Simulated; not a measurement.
## What a change of settings does to a run on Cu3Pd

The cell is COD entry 1525112, as deposited and not checked against the literature; nothing was relaxed.

First run: DFT, PBE, PAW with the program's default frozen-core files, scalar-relativistic.

Command: `dft run input.yaml --threads 1 --pin off --max-ram 4096MiB --backend cpu --events-out ev --progress --plain --runs-dir out` The run took 46 s on 1 thread of Arm Neoverse V2, on a shared host, peak memory 0.52 GiB.

```yaml
crystal:
  lattice:
    - [3.697, 0.0, 0.0]
    - [0.0, 3.697, 0.0]
    - [0.0, 0.0, 3.659]
  atoms:
    - { symbol: Cu, position: [0.0, 0.5, 0.5] }
    - { symbol: Cu, position: [0.5, 0.0, 0.5] }
    - { symbol: Cu, position: [0.5, 0.5, 0.0] }
    - { symbol: Pd, position: [0.0, 0.0, 0.0] }
kpoints:
  mp_grid: { grid: [11, 11, 11] }
  band_path:
    path:
      - [0.0, 0.0, 0.0]
      - [0.0, 0.5, 0.0]
      - [0.5, 0.5, 0.0]
      - [0.0, 0.0, 0.0]
      - [0.0, 0.0, 0.5]
      - [0.0, 0.5, 0.5]
      - [0.5, 0.5, 0.5]
      - [0.0, 0.0, 0.5]
      - [0.0, 0.5, 0.0]
    npoints: 14
scf:
  occupations: { method: fermi_dirac, width: 0.05 }
hamiltonian:
  xc: pbe
  pseudopotentials: { kind: paw }
output:
  forces: true
  stress: true
  eigenvalues: true
  efg: { contact_densities: true }
  populations: true
  bader: true
  dos: { projected: true, de: 0.2, e_range: [-14, 8] }
  write_density: true
  write_potential: true
  elf: true
  volumetric_format: npy
```

Result: converged; pressure 4.71 GPa; 6 SCF iterations.

Spin polarisation is left out, and whether a magnetic state lies lower isn't shown here.

A second input differs as follows:

```diff
@@ -25,4 +25,5 @@
 scf:
   occupations: { method: fermi_dirac, width: 0.05 }
+  max_iter: 3
 hamiltonian:
   xc: pbe
@@ -34,9 +35,3 @@
   efg: { contact_densities: true }
   populations: true
-  bader: true
-  dos: { projected: true, de: 0.2, e_range: [-14, 8] }
-  write_density: true
-  write_potential: true
-  elf: true
-  volumetric_format: npy
```

What is wrong with it, and what does the program do?

The fault is too few SCF iterations. The run did not converge (3 SCF iterations). The log ends:
```
Non-local potential: Pd, projectors of the file, l = 0: 2, l = 1: 2, l = 2: 2, l = 3: 1
PAW form: soft (Blöchl's): semilocal exchange-correlation on the pseudo side does not see the compensation charge
PAW one-centre angular grid: Cu, 590 points (default); XC on 64 Gauss nodes
PAW one-centre angular grid: Pd, 590 points (default); XC on 64 Gauss nodes
Initial density: superposition of atomic densities (neutral atoms: chi_scale 0, normalization atom), corrected by the library's trained network
Initial wavefunctions: pseudopotential atomic-orbital guess
Functional: x = pbe(κ = 0.804, μ = 0.2195149727645171), c = pbe(β = 0.06672455060314922)
SCF iter   1: F=—  HF=-26848.749710 eV  |F-HF|=—  |Δ(HF+E_count)|=         —  Δρ=3.45e-3  dr2=6.54e-3  ethr=1.77e-3  ⟨swp⟩=5.4  Hψ=52340  notcnv=0
preconditioner: auto → Kerker (q_TF=auto, 2.919 Å⁻¹)  [metal: Δε(μ)=0.053 eV  Ē_g=9.798 eV  σ=0.050 eV  W_gap=0.26  n_scr=18 (ndim 8)  ℏωp=34.4 eV  f_vac=0.000  D(μ)=1.45/eV (n_scr^D=6)]
SCF iter   2: F=—  HF=-26848.748861 eV  |F-HF|=—  |Δ(HF+E_count)|=   8.49e-4  Δρ=1.62e-3  dr2=1.54e-3  ethr=8.72e-6  ⟨swp⟩=3.2  Hψ=28559  notcnv=0
SCF iter   3: F=—  HF=-26848.748686 eV  |F-HF|=—  |Δ(HF+E_count)|=   1.75e-4  Δρ=4.22e-4  dr2=7.51e-5  ethr=2.06e-6  ⟨swp⟩=3.0  Hψ=24651  notcnv=0
Error: did not converge after 3 iterations: dr2 = 7.51e-5 (threshold 1.00e-7), under the density mixer `msr1`, which `scf.mixing.algorithm: auto` chose by the deck's other keys (type `scf.mixing.algorithm: msr1` to keep it); raise `scf.max_iter`, which need not help a stalled SCF, or adjust the mixing (`scf.mixing`) or, under a smearing, its width (`scf.occupations.width`, in either direction: another width is another result); this SCF holds its density and magnetisation to the symmetry operations that it keeps, and cannot end on a state that breaks one of them: if the state sought breaks one, re-run with `crystal.symmetry.detect: false`, without `crystal.symmetry.time_reversal: true`, on a non-collinear deck whose state breaks time reversal, with `crystal.symmetry.time_reversal: false` beside it (there exact exchange or a DFT+U term alone can polarise the run; a magnetic state wants starting moments), where the deck allows it (that run may end on another state, and need not converge either); this run sums exchange and correlation on more points than the dense box has (`basis.xc_grid`), where a deck that converges on the dense box may not converge: try another level (where the key is left out runs that use forces, runs that use the stress, dielectric runs by a finite field, finite-displacement phonons, runs of phonons.displacement_patterns under a GGA or a meta-GGA, phonons by method: dfpt, dielectric runs by the response, runs on support functions, runs on PAW files under a meta-GGA or a hybrid on one, runs at kind: all_electron or under a hybrid on a GGA, runs under a text's formulas of a gradient, and runs on PAW files that evaluate rPW86 or Becke's exchange or LYP's correlation can take a finer level, which can go by the root key accuracy; a number is taken as typed), or, where it is served, `1`, the dense box, on which forces and the stress change with where the atoms sit on the grid; a lower level also moves a field's Born charges, by the response (dielectric, § Limitations, in the input reference) or by a finite field; under a meta-GGA, try another mixer (`scf.mixing.algorithm: anderson` or `broyden`); mind that the stability of the state on which such a run converges can go unchecked at the default of `scf.lower_state_search`; see `basis.xc_grid`, Limitations — the other mixer that `auto` picks from is left to try (`scf.mixing.algorithm: broyden`); it can need more iterations, either can converge an SCF that the other leaves open, and the two can end on different states; the input reference at `scf.mixing.algorithm` says more, and from which start to try it
```
